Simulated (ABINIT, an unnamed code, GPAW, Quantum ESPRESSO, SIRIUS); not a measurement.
**NbRu: programs and potentials compared**

```xyz
2
Lattice="3.0000 0.0000 0.0000 0.0000 3.0000 0.0000 0.0000 0.0000 3.3800" Properties=species:S:1:pos:R:3 pbc="T T T"
Ru    1.5000    1.5000    1.6900
Nb    0.0000    0.0000    0.0000
```

Alike in all runs: task single point; functional PBEsol; k mesh 9 × 9 × 8; occupations fermi-dirac, width 0.05 eV; no spin polarisation; no spin-orbit coupling. Pressure is positive in compression and, in plane waves, holds the error of the finite cutoff.

```csv
program and potentials,plane-wave cutoff (eV),notes,pressure (GPa)
"GPAW, PAW data sets generated for this functional",600,-,3.72
"Quantum ESPRESSO, GBRV 1.5 PBEsol",612,-,4.05
"unnamed code, all-electron LAPW, scalar-relativistic",-,-,4.61
"SIRIUS, PseudoDojo 0.4.1 PBEsol standard (scalar relativistic)",1152,-,4.92
"ABINIT, PseudoDojo NC SR PBEsol v0.4.1 standard",1143,-,4.92
```

The pressure spans 3.72 (GPAW, PAW data sets generated for this functional) to 4.92 GPa (SIRIUS, PseudoDojo 0.4.1 PBEsol standard (scalar relativistic)), with all-electron results at 4.61.

Differences between rows come from potentials, basis sets and numerical settings, since the functional is the same but for its coding. Runs on potential files found faulty are left out.

Run times: PBEsol single point in the unnamed code, 19 s on one thread. The hosts were shared, and the unnamed code was a development build. Quantum ESPRESSO was version 7.5.
